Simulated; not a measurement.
What a change of settings does to a run on LuH$_{2}$

Structure from Materials Project entry mp-24288 (possibly hypothetical), not relaxed further.

First run: DFT, PBE, all-electron LAPW, scalar-relativistic.

Command: `dft run input.yaml --threads 1 --pin off --max-ram 4096MiB --backend cpu --events-out ev --progress --plain --runs-dir out` The run took 7.5 s on 1 thread of Arm Neoverse V2 (shared host), peak memory 0.29 GiB.

```yaml
crystal:
  lattice:
    - [0.0, 2.4945972335, 2.4945972335]
    - [2.4945972335, 0.0, 2.4945972335]
    - [2.4945972335, 2.4945972335, 0.0]
  atoms:
    - { symbol: Lu, position: [0.0, 0.0, 0.0] }
    - { symbol: H, position: [0.25, 0.25, 0.25] }
    - { symbol: H, position: [0.75, 0.75, 0.75] }
kpoints:
  mp_grid: { grid: [8, 8, 8] }
scf:
  occupations: { method: fermi_dirac, width: 0.05 }
hamiltonian:
  xc: pbe
  pseudopotentials: { kind: all_electron, lapw: { basis_error: 0.0005 } }
output:
  forces: true
  stress: true
  eigenvalues: true
```

Result: converged; pressure 1.76 GPa; 9 SCF iterations.

No spin–orbit coupling, which matters for the heavy atoms here.

The input is then changed:

```diff
@@ -12,7 +12,9 @@
 scf:
   occupations: { method: fermi_dirac, width: 0.05 }
+  lower_state_search: light
 hamiltonian:
   xc: pbe
   pseudopotentials: { kind: all_electron, lapw: { basis_error: 0.0005 } }
+  dispersion: d3bjatm
 output:
   forces: true
```

(1) What does the second run give?

Answers

(1) It converged; pressure -0.90 GPa; 9 SCF iterations.
